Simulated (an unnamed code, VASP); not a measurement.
## One calculation of GaP, two programs

Contents of INCAR:

```
PREC = Accurate
ENCUT = 520
EDIFF = 1E-6
ISMEAR = 0
SIGMA = 0.05
LREAL = False
LASPH = True
NELM = 100
ALGO = Normal
ISIF = 2
LWAVE = False
LCHARG = False
GGA = PE
NBANDS = 26
```

The input KPOINTS:

```
Automatic mesh
0
Gamma
  9 9 4
```

File POSCAR:

```
GaP
1.0
    3.8811120725      0.0000000000      0.0000000000
   -1.9405560363      3.3611416497      0.0000000000
    0.0000000000      0.0000000000      6.1379329358
Ga P
2 2
Direct
    0.6666666667      0.3333333333      0.4999502976
    0.3333333333      0.6666666667      0.9999502976
    0.6666666667      0.3333333333      0.8740497024
    0.3333333333      0.6666666667      0.3740497024
```

Input for the unnamed code:

```yaml
crystal:
  lattice:
    - [3.8811120725, 0.0, 0.0]
    - [-1.9405560363, 3.3611416497, 0.0]
    - [0.0, 0.0, 6.1379329358]
  atoms:
    - { symbol: Ga, position: [0.6666666667, 0.3333333333, 0.4999502976] }
    - { symbol: Ga, position: [0.3333333333, 0.6666666667, 0.9999502976] }
    - { symbol: P, position: [0.6666666667, 0.3333333333, 0.8740497024] }
    - { symbol: P, position: [0.3333333333, 0.6666666667, 0.3740497024] }
basis:
  ecutwfc: 420
kpoints:
  mp_grid: { grid: [9, 9, 4] }
hamiltonian:
  xc: pbe
scf:
  occupations: { method: gaussian, width: 0.05 }
output:
  forces: true
  stress: true
  eigenvalues: true
```

Change from the starting cell: strain +0.000 along x and y, -0.040 along z, atoms carried along.

Alike in both runs: task single point; functional PBE; k mesh 9 × 9 × 4; occupations gaussian, width 0.05 eV; no spin polarisation.

|  | VASP | unnamed code |
| --- | --- | --- |
| version | VASP 6.6.1 | unnamed code |
| potentials or method | VASP PAW PBE potentials, release 64 (Ga_d, P) | scalar-relativistic, plane waves, PAW |
| plane-wave cutoff (eV) | 520 | 420 |
| valence electrons in the cell | 36 | 36 |

|  | VASP | unnamed code | unnamed code less VASP |
| --- | --- | --- | --- |
| gap on the k mesh at the Fermi level (eV) | 1.02 | 1.02 | +0.003 |
| least direct gap on the mesh (eV) | 1.02 | 1.02 | +0.003 |
| pressure (GPa) | 3.8 | 3.8 | 0.00 |
| largest component of the traceless stress (GPa) | 5.80 | 5.84 | +0.036 |
| rms of the force components (eV/Å) | 0.243 | 0.246 | +0.0036 |

Atom by atom the forces differ by 0.004 eV/Å (rms over components). With one functional, cell and mesh, what is left measures potentials, basis and numerics.

Caveats: an odd mesh through Γ misses points on the zone boundary, where band edges often lie.
